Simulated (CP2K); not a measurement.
Crystal: TiSi.

```xyz
2
Lattice="3.7989 0.0000 0.0000 0.0000 2.8003 0.0000 0.0000 0.4690 2.7607" Properties=species:S:1:pos:R:3 pbc="T T T"
Ti    0.0000    0.1466    0.1238
Si    1.8995    1.8199    1.5368
```

The cell comes from a database or a generator and needn't be the stable form of this composition.

Base run:

```yaml
Program: CP2K 2026.2
Functional: TASK
Potentials_or_basis: POTENTIAL_UZH Ti GTH-SCAN-q12, Si GTH-SCAN-q4; TZVP-MOLOPT-SCAN-GTH basis
Density_cutoff: 9184 eV
k_mesh: 7 × 10 × 10
Occupations: fermi-dirac, width 0.01 eV
Spin: no spin polarisation
```

Its results: band gap on the k mesh none (metal or under the smearing width); pressure 3.5 GPa.

**Question.** The run is repeated on the same cell with these changes: functional from TASK to SCAN; eps_default from 1.0E-9 to 1.0E-10. What comes out?

**Answer.** Band gap on the k mesh none (metal or under the smearing width); pressure -0.1 GPa.

Caveats: the basis of atomic orbitals isn't converged, which shifts pressures, moduli and gaps; the potentials were made for another functional, which shifts forces and pressure (some runs).

Not every run made on this cell is shown here.

Wall time of the runs with 2 atoms in the input: TASK band structure, 3.1 min; SCAN band structure, 4.1 min. They ran on one thread of Intel Xeon Platinum 8488C (Sapphire Rapids). Launch command: `OMP_NUM_THREADS=1 cp2k.psmp -i tisi_bands.inp -o tisi_bands.out`. This isn't a like-for-like benchmark. The hosts were shared with other jobs, which can slow a run.
